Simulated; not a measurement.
**Zone-centre phonons of SnAs: input and output**

The calculation used DFT PBEsol, scalar-relativistic, plane waves, PAW.

Launched with:
```bash
dft run input.yaml --threads 1 --pin off --max-ram 4096MiB --backend cpu --events-out ev --progress --plain --runs-dir out
```

Input (bare energies are in eV):
```yaml
crystal:
  lattice:
    - [0.0, 2.8576716504, 2.8576716504]
    - [2.8576716504, 0.0, 2.8576716504]
    - [2.8576716504, 2.8576716504, 0.0]
  atoms:
    - { symbol: Sn, position: [0.0, 0.0, 0.0] }
    - { symbol: As, position: [0.5, 0.5, 0.5] }
basis:
  ecutwfc: 420
kpoints:
  mp_grid: { grid: [12, 12, 12] }
hamiltonian:
  xc: pbesol
scf:
  occupations: { method: fermi_dirac, width: 0.15 }
output:
  eigenvalues: true
phonons:
  method: dfpt
  eigenvectors: true
```

The end of the output:
```
--- Phonons (Γ-DFPT): 2 representative perturbations + reference, on 163 of 1728 k-points (Σ response iterations 6) ---
  k mesh reduced under 8 symmetry operations, with k and −k counted as one. Each operation leaves every solved perturbation unchanged. A smaller set is not used because it would not reduce the number of displacements ...
  ASR residual: 9.800e-5 → 0.000e0 eV/Å²; symmetrization residual: 6.295e-6 eV/Å²
  ASR residual per site (eV/Å²): 9.48e-5 9.80e-5
  Γ frequencies (cm⁻¹): 0.00 0.00 0.00 93.66 93.66 93.66
  non-analytic LO–TO correction: not included (Born effective charges unavailable; polar crystals: no LO–TO splitting at Γ)
```

The run took 46 s on 1 thread of Arm Neoverse V1, on a shared host, peak memory 0.72 GiB.

In a metal, frequencies and elastic constants depend on the k mesh and the smearing, soft modes and shear constants most.